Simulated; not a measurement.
# Bands of P₂W

```
CELL_PARAMETERS angstrom
1.58245 -5.57995 0.00000
1.58245 5.57995 0.00000
0.00000 0.00000 4.97320
ATOMIC_POSITIONS crystal
P 0.57010 0.42990 0.38330
P 0.42990 0.57010 0.88330
P 0.70200 0.29800 0.69970
P 0.29800 0.70200 0.19970
W 0.90686 0.09314 0.50000
W 0.09314 0.90686 0.00000
```

Atom numbers follow the list: P1, P2, P3, P4, W5, W6.

The cell is COD entry 1537273, as deposited and not checked against the literature; nothing was relaxed.

Spin–orbit coupling is left out, though it moves levels of the heavy atoms by tenths of an eV or more.

Level of theory: DFT, PBE, all-electron LAPW, scalar-relativistic.

Settings: a Γ-centred 9×9×6 k mesh, Fermi–Dirac smearing of 0.03 eV, basis error target 1 meV/atom, no spin polarisation.

Points in fractions of the reciprocal vectors of this cell: Γ (0, 0, 0), Y (-0.5, 0.5, 0), C0 (-0.27, 0.73, 0), Σ0 (0.27, 0.27, 0), Z (0, 0, 0.5), A0 (0.27, 0.27, 0.5), E0 (-0.27, 0.73, 0.5), T (-0.5, 0.5, 0.5). The path joins them by straight lines in the order Γ–Y–C0–Σ0–Γ–Z–A0–E0–T; legs that retrace an earlier one aren't tabulated. Energies are in eV from the Fermi level.

(1) List the levels at T between -20 and 5 eV.

(2) List the levels at C0 between -20 and 5 eV.

(3) List the levels at Z between -20 and 5 eV.

(4) What is the band gap?

## Answers

(1) -13.39 (×2), -11.91 (×2), -5.75 (×2), -4.48 (×2), -3.18 (×2), -3.07 (×2), -1.78 (×2), -1.16 (×2), 1.00 (×2), 2.73 (×2), 3.02 (×2), 4.38 (×2), 4.94 (×2).

(2) -12.84, -12.25, -10.00, -9.57, -7.73, -6.82, -5.97, -5.89, -4.46, -4.14, -3.58, -3.31, -3.21, -2.39, -1.95, 0.10, 1.40, 2.00, 2.67, 2.72, 3.04, 3.62, 3.92, 4.73, 4.86.

(3) -13.96 (×2), -10.43 (×2), -7.79 (×2), -3.89 (×2), -3.39 (×2), -2.87 (×2), -1.19 (×2), -0.21 (×2), 0.95 (×2), 1.93 (×2), 3.74 (×2), 4.33 (×2), 4.40 (×2).

(4) None at this level of theory (metallic, semimetallic, or a small gap that the functional closes).

The run behind this (6 atoms in its input) took 3.3 min on 2 threads (processor not recorded). Command: `dft run input.yaml --threads 2 --pin off --max-ram 6144MiB --backend cpu --events-out ev --progress --plain --runs-dir out`. The program was a development build.
